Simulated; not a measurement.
**Ga3Ni2: pressure against volume**

Ga3Ni2, P-3m1, a = 4.077 Å, c = 4.917 Å. The structure is a COD entry; whether it is the stable form wasn't checked. The program: PBE, PAW, 420 eV, Γ-centred 12×12×8 mesh on 5 atoms, Gaussian smearing 0.10 eV; no spin polarisation. Shape and atoms are relaxed at each volume; pressure is positive in compression.

| V (Å³/atom) | P (GPa) |
| --- | --- |
| 12.457 | 21.56 |
| 12.882 | 14.65 |
| 13.307 | 8.88 |
| 13.731 | ? |
| 14.156 | 0.00 |
| 14.581 | -3.37 |
| 15.005 | -6.15 |
| 15.572 | -9.10 |

Problem. Take V0 = 14.156 Å³/atom, fit the third-order Birch–Murnaghan form to the other rows, and predict the missing pressure.

Solution. With the Eulerian strain f = ½[(V0/V)^(2/3) − 1] and y = P/[3f(1 + 2f)^(5/2)], the form is the line y = B0 + 1.5 B0 (B0′ − 4) f. Rows (f, y): 0.04449, 130.5; 0.03245, 128.6; 0.02105, 126.8; -0.00976, 120.9; -0.01904, 118.6; -0.03079, 115.5. Means f = 0.006400, y = 123.48; Σ(Δf)² = 0.004636, ΣΔfΔy = 0.9120; the slope is their ratio. y = 122.2 + 196.7 f GPa, so B0 = 122.2 GPa and B0′ = 4 + 2 × (196.7)/(3 × 122.2) = 5.07. At V = 13.731, f = 0.01026, y = 124.22 and P = 4.02 GPa. The run gave 4.04 GPa, so the fit is 0.02 GPa too low, within the rms miss on the fitted rows (0.04 GPa).

Wall times with 5 atoms in the input, where recorded: PBE cell relaxation, 57 s on 2 threads of Intel Xeon Platinum 8375C (Ice Lake); PBE fixed-volume relaxation (7 runs), 70 to 89 s each on one thread of Arm Neoverse V2. This isn't a like-for-like benchmark. The hosts were shared, so the times are rough. The program was a development build.
